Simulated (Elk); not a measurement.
CdS (Hawleyite): equation of state with PBEsol

Crystal: CdS (Hawleyite).

```
Cd S
1.0
     0.00000    2.91650    2.91650
     2.91650    0.00000    2.91650
     2.91650    2.91650    0.00000
Cd S
1 1
Direct
  0.00000 0.00000 0.00000
  0.75000 0.75000 0.75000
```

```json
{
 "Program": "Elk 11.2.3 (patched build)",
 "Task": "equation of state",
 "Functional": "PBEsol",
 "Potentials or basis": "APW+lo converged",
 "rgkmax": "10",
 "k mesh": "8 × 8 × 8",
 "Occupations": "fermi-dirac, width 0.05 eV",
 "Spin": "no spin polarisation",
 "Local orbitals added to the species files": "[\"S d\"]",
 "Muffin-tin radii": "S 2.05, Cd 2.42 bohr",
 "gmaxvr": "20",
 "lmaxapw": "10",
 "lmaxo": "8",
 "nrmtscf": "1.5",
 "nxlo": "2",
 "lorbcnd": "yes",
 "nempty": "8",
 "epspot": "1e-06",
 "epsengy": "1e-05",
 "maxscl": "120",
 "tforce": "yes"
}
```

| Item | Value |
| --- | --- |
| Equilibrium volume | 24.72 Å³/atom |
| Bulk modulus | 61 GPa |
| Pressure derivative of the bulk modulus | 4.6 |

Energy against volume, from the lowest point:
```
volume (Å³/atom)  energy (meV/atom)
          23.319              16.80
          23.815               6.68
          24.312               1.25
          24.808               0.00
          25.304               2.49
          25.800               8.35
          26.296              17.19
```

All runs of the series together: 19 min on 4 threads of Intel(R) Xeon(R) Processor @ 2.50GHz (Skylake/Cascade Lake), on a shared host.
